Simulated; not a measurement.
Crystal: TlCl.

```
Tl Cl
1.0
     3.83400    0.00000    0.00000
     0.00000    3.83400    0.00000
     0.00000    0.00000    3.83400
Tl Cl
1 1
Direct
  0.00000 0.00000 0.00000
  0.50000 0.50000 0.50000
```

| Quantity | Value |
| --- | --- |
| Program | unnamed code |
| Task | single point |
| Functional | PBE |
| Potentials or basis | built-in PAW |
| Cutoff | 420 eV (not typed: the program's choice for these potentials) |
| k mesh | 7 × 7 × 7 |
| Occupations | fermi-dirac, width 0.05 eV |
| Spin | no spin polarisation |

On this cell: pressure 1.3 GPa; largest force zero by symmetry; band gap on the k mesh 2.54 eV, direct.

The same run follows on a disturbed copy (atoms moved at random, drawn with an rms of 0.05 Å):

```
CELL_PARAMETERS angstrom
3.83400 0.00000 0.00000
0.00000 3.83400 0.00000
0.00000 0.00000 3.83400
ATOMIC_POSITIONS crystal
Tl 0.98993 0.00856 0.01465
Cl 0.49742 0.50706 0.49637
```

**Question.** What changes?

**Answer.** The energy moves by +0.4 meV/atom; pressure 1.3 GPa; largest force 0.020 eV/Å; band gap on the k mesh 2.54 eV, indirect (least direct gap 2.54 eV).

Forces in eV/Å, atoms in the order of the input:
```
Tl   0.008 -0.002 -0.019
Cl  -0.008  0.002  0.019
```

Caveats: odd divisions of the mesh miss points on the zone boundary, where band edges often lie, so the gap on the mesh can be too wide; spin-orbit coupling is left out, which as a rule narrows the gap of such compounds by several tenths of an eV.

A k mesh can miss the band edges.

Of two timed runs behind this (PBE single point; inputs of 2 atoms), the shorter needed 1.5 s of wall time and the longer 23 s, on one thread of Intel Xeon at 2.3 GHz. Launch command: `dft run input.yaml --threads 1 --pin off --max-ram 3584MiB --backend cpu --events-out ev --progress --plain --runs-dir out`. The hosts were shared, so the times are rough. The program was a development build.
